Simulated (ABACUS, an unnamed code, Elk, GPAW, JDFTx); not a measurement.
## Equation of state of Pt under PBE

```yaml
crystal:
  lattice:
    - [0.00000, 1.96090, 1.96090]
    - [1.96090, 0.00000, 1.96090]
    - [1.96090, 1.96090, 0.00000]
  atoms:
    - { symbol: Pt, position: [0.00000, 0.00000, 0.00000] }
```

The cell was scaled at fixed shape and fractions and run with ABACUS, PseudoDojo NC SR 0.4.1 PBE standard, plane waves, cutoff 1143 eV; PBE, k mesh 12 × 12 × 12 on the cell of 1 atom, fermi-dirac occupations of 0.05 eV, no spin polarisation, no spin-orbit coupling. Energies are those that the program minimises, any entropy of the smearing included. For a metal such a mesh isn't converged to the digits shown.

| V (Å³/atom) | energy over the lowest row (meV/atom) |
| --- | --- |
| 14.1750 | 128.09 |
| 14.4766 | 76.74 |
| 14.7782 | ? |
| 15.0798 | 15.66 |
| 15.3814 | 2.83 |
| 15.6830 | 0.00 |
| 15.9846 | 6.01 |

Problem. Fit the third-order Birch-Murnaghan form, give V0, B0 and B′, and predict the energy left open.

Solution. With y = (V0/V)^(2/3), E = E0 + (9 V0 B0/16) [(y - 1)³ B′ + (y - 1)² (6 - 4y)]. Least squares through the rows shown give V0 = 15.6233 Å³/atom, E0 = -0.18 meV, B0 = 249.3 GPa (1 eV/Å³ = 160.218 GPa) and B′ = 5.33, with a largest miss of 0.01 meV. At V = 14.7782 the form with these constants gives 39.81 meV; the run gave 39.81 meV an atom. Other set-ups at this level, from all their volumes (Å³/atom, GPa): unnamed code, unnamed-code PAW (earlier soft set): V0 15.652, B0 248.8; Elk, all-electron APW+lo, large basis: V0 15.656, B0 247.8; GPAW, GPAW PAW data sets (gpaw-data 1.2.1): V0 15.637, B0 245.4; JDFTx, PseudoDojo-SR-PBE-0.5-standard: V0 15.624, B0 249.3. Measured volume: 15.1 Å³/atom at 300 K (a printed reference work), so the fit lies +3.5 % from it. The runs are for a static lattice.

Wall times, where recorded: PBE equation of state in the unnamed code, 7.7 s on one thread. The hosts were shared, and the unnamed code was a development build.
